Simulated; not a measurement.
Fermi surface of Ti (P6_3/mmc)

```yaml
crystal:
  lattice:
    - [2.93587, 0.00000, 0.00000]
    - [-1.46793, 2.54254, 0.00000]
    - [0.00000, 0.00000, 4.64176]
  atoms:
    - { symbol: Ti, position: [0.33333, 0.66667, 0.25000] }
    - { symbol: Ti, position: [0.66667, 0.33333, 0.75000] }
```

The conventional cell has a = 2.936 Å, b = 2.936 Å, c = 4.642 Å, α = 90.00°, β = 90.00°, γ = 120.00°. Around Ti (atom 1) lie 12 Ti at 2.87 to 2.94 Å.

Unless marked otherwise, the numbers come from r²SCAN, all-electron LAPW, scalar-relativistic. k mesh 12×12×8, fine mesh 20×20×12, Fermi-Dirac smearing of 0.100 eV, basis error target 1 meV/atom. The cell was relaxed by PAW under this functional.

Levels and slopes are solved on a 20×20×12 mesh, and each state is taken as quadratic over its cell.

Problem. What is the density of states at the Fermi level, and which bare Sommerfeld coefficient follows?

Solution. N(E_F) = 0.781 states/eV/atom (both spins), so γ = (π²/3) k_B² N(E_F) = 1.84 mJ/(mol-atom K²) without electron-phonon or spin-fluctuation enhancement.

Problem. What Drude plasma energy and σ/τ do the band velocities give?

Solution. (ħω_p,α)² = (e²/ε₀VN_k) Σ_nkσ (∂E/∂k_α)² δ(E − E_F) gives ħω_p = (3.92, 3.92, 3.77) eV along x, y, z, and σ/τ = ε₀ω_p² = 3.15×10²⁰ Ω⁻¹m⁻¹s⁻¹ along x. Weighted by the density of states, the mean Fermi speed is 0.341×10⁶ m/s; the surface has an area of 12.6 Å⁻² for each spin direction.

Problem. Which bands cross the Fermi level, and what do they carry?

Solution. 

```tsv
band	filled part	N (states/eV/cell)	speed (10⁶ m/s)	5th to 95th percentile	area (Å⁻²)	filling
1	0.98	0.136	0.377	0.11 to 0.52	1.21	nearly full
2	0.90	0.473	0.362	0.18 to 0.42	4.04	partly filled
3	0.08	0.556	0.331	0.17 to 0.53	4.34	nearly empty
4	0.04	0.397	0.318	0.18 to 0.54	2.97	nearly empty
```

Problem. Map the plane k₃ = 1/2 of the mesh: how many bands lie under the Fermi level at each point, counted from the least on the plane?

Solution. k₁ runs to the right and k₂ upwards, each from −½ to ½ with 0 in the middle (the axes needn't be at right angles):
```
22222442222222444422
22222222222222444442
22222222222222444444
42222222222222444444
44222222222222444444
44222222222222244444
22222222222222222222
22222222222222222222
22222222200222222222
22222222200022222222
22222222220022222222
22222222222222222222
22222222222222222222
44444422222222222224
44444442222222222224
44444442222222222222
24444442222222222222
22444442222222222222
22244442222222442222
22224442222222444222
```

Problem. On PAW files the program sums the optical response inside the mesh cells, interband lines and its own Drude term. Where does ε₁ rise through zero (a sharp plasmon if ε₂ is small there), and how much light is reflected?

Solution. 

| Property | Result |
| --- | --- |
| Fine mesh | 20, 20, 12 |
| Window top | 30 eV |
| Line width | 0.1 eV |
| Drude damping | 0.05 eV |
| ε₁ rises through zero at x | 0.57, 6.46, 9.24, 10.26, 17.25 eV |
| ε₂ there x | 22.72, 2.5, 0.78, 2.3, 0.46 |
| ε₁ rises through zero at z | 0.41, 1.25, 6.51, 9.16, 11.37 eV |
| ε₂ there z | 65.49, 31.1, 3.4, 1.51, 2.32 |
| Plasma energy (x, y, z) | 3.936, 3.936, 4.044 eV |
| Reflectivity at 1 eV, x-polarised | 0.5745 |
| Reflectivity at 2 eV, x-polarised | 0.6124 |
| Reflectivity at 3 eV, x-polarised | 0.5598 |

The plasma energy here is the program's own sum at the run's smearing; it differs from the value above by up to 7 %, through mesh and smearing.

Problem. What does PAW give for the same cell?

Solution. N(E_F) = 0.782 states/eV/atom and ħω_p,x = 3.93 eV.

Caveats: these sums move with the mesh, by several per cent and more for small sheets; frozen-core PAW files fitted under PBE, their cores solved anew for the functional of the run.

Time and hardware: of two timed runs behind this (r2SCAN band structure; inputs of 2 atoms), the shorter took 1.8 min of wall time and the longer 4 min, on one thread of Arm Neoverse V2. Launch command: `dft run input.yaml --threads 1 --pin off --max-ram 3072MiB --backend cpu --events-out ev --progress --plain --runs-dir out`. The hosts were shared, so the times are rough. The program was a development build.
